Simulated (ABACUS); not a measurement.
Input of an ABACUS 3.10.1 run:

File INPUT:

```
INPUT_PARAMETERS
suffix              InP
calculation         scf
basis_type          lcao
pseudo_dir          ./
orbital_dir         ./
latname             fcc
symmetry            0
dft_functional      pbe
ecutwfc             100
pseudo_rcut         10
nspin               4
nbands              46
ks_solver           genelpa
smearing_method     fd
smearing_sigma      0.00367493
scf_thr             1e-07
scf_nmax            100
mixing_type         broyden
mixing_beta         0.4
cal_force           1
cal_stress          1
noncolin            0
lspinorb            1
out_mul             1
out_chg             1
```

File STRU:

```
ATOMIC_SPECIES
In 114.8180 In.upf
P 30.9738 P.upf

NUMERICAL_ORBITAL
In_confined-atom_8au_3s3p2d.orb
P_confined-atom_7au_2s2p1d.orb

LATTICE_CONSTANT
11.0756848164

ATOMIC_POSITIONS
Direct

In
0.0
1
0.0000000000 0.0000000000 0.0000000000 1 1 1

P
0.0
1
0.2500000000 0.2500000000 0.2500000000 1 1 1
```

The input KPT:

```
K_POINTS
0
Gamma
5 5 5 0 0 0
```

Potentials or basis: PseudoDojo NC FR 0.4 PBE stringent, DZP LCAO (the cutoffs set its grid).

Run with:

```console
$ OMP_NUM_THREADS=1 mpirun -np 4 abacus > log
```

Task: What does it give for the band gap on the k mesh?

Result: 0.91 eV, direct.

Task: Estimate the Mulliken charges.

Result: In +0.08; P -0.08 e.

Task: What does it give for the pressure?

Result: 3.9 GPa.

Caveat: the atomic orbitals were generated for these runs and aren't a published set; the basis of atomic orbitals isn't converged, which shifts pressures, moduli and gaps.

**The experiment to reproduce.**

From a printed reference work, data compilation, for a bulk crystal of InP at 1.6 K: band gap 1.4236 eV (direct).

A measured gap of InP is 1.4236 eV (direct; 1.6 K; a printed reference work, data compilation); the calculated 0.91 eV misses it by -0.52 eV. The value is that of PBE in an atomic basis (PseudoDojo NC FR 0.4 PBE stringent, DZP LCAO (the cutoffs set its grid)), whose error adds to the functional's,, without temperature or zero-point motion. Semilocal functionals fall short of measured gaps as a rule.

The PBE band structure with spin-orbit coupling behind this (2 atoms in its input) needed 18 s of wall time on 4 MPI ranks of Intel Xeon Platinum 8488C (Sapphire Rapids). The host was shared with other jobs, which can slow a run.
